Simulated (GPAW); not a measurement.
Ti3Al:

```xyz
4
Lattice="2.9275 0.0000 0.0000 -1.4638 2.5353 0.0000 0.0000 0.0000 9.2264" Properties=species:S:1:pos:R:3 pbc="T T T"
Ti    0.0000    1.6902    2.3011
Ti    0.0000    1.6902    6.9253
Ti    1.4638    0.8451    0.0000
Al    1.4638    0.8451    4.6132
```

The cell comes from a database or a generator and needn't be the stable form of this composition.

| Quantity | Value |
| --- | --- |
| Program | GPAW 26.7.0 |
| Task | relaxation of cell and atoms |
| Functional | PBEsol |
| Dispersion | D3(BJ) |
| Potentials or basis | PAW data sets generated in the run's folder for this functional |
| Cutoff | 600 eV |
| Basis | pw |
| k mesh | 8 × 8 × 2 |
| Occupations | fermi-dirac, width 0.05 eV |
| Spin | no spin polarisation |

At the start: pressure -8.7 GPa; volume 17.12 Å³/atom.

**Question.** Where does the relaxation end?

**Answer.** Over 6 steps the energy falls by 32.2 meV/atom and the volume is 15.81 Å³/atom (-7.6 %); space group P-6m2 (No. 187, to 0.05 Å).

Step by step:
```csv
step,energy change (eV),largest force (eV/Å),pressure (GPa),volume (Å³)
1,0.0000,0.0649,-8.68,68.48
2,-0.0323,0.0545,-7.72,67.80
3,-0.1277,0.0342,0.58,63.00
4,-0.1290,0.0242,-0.05,63.31
5,-0.1290,0.0215,-0.03,63.30
6,-0.1288,0.0083,0.02,63.26
```

Final structure:
```
CELL_PARAMETERS angstrom
2.85082 0.00000 0.00000
-1.42541 2.46889 0.00000
0.00000 0.00000 8.98776
ATOMIC_POSITIONS crystal
Ti 0.33333 0.66667 0.24913
Ti 0.33333 0.66667 0.75087
Ti 0.66667 0.33333 0.00000
Al 0.66667 0.33333 0.50000
```

Caveat: the real-space grid changes only in steps as the cell moves; pairwise dispersion overbinds metals, which lowers pressure and volume.

Timing: the PBEsol+D3(BJ) cell relaxation behind this (4 atoms in its input) needed 96 s of wall time on one thread of AMD EPYC 9R45 (Zen 5). The host was shared, so the time is rough.
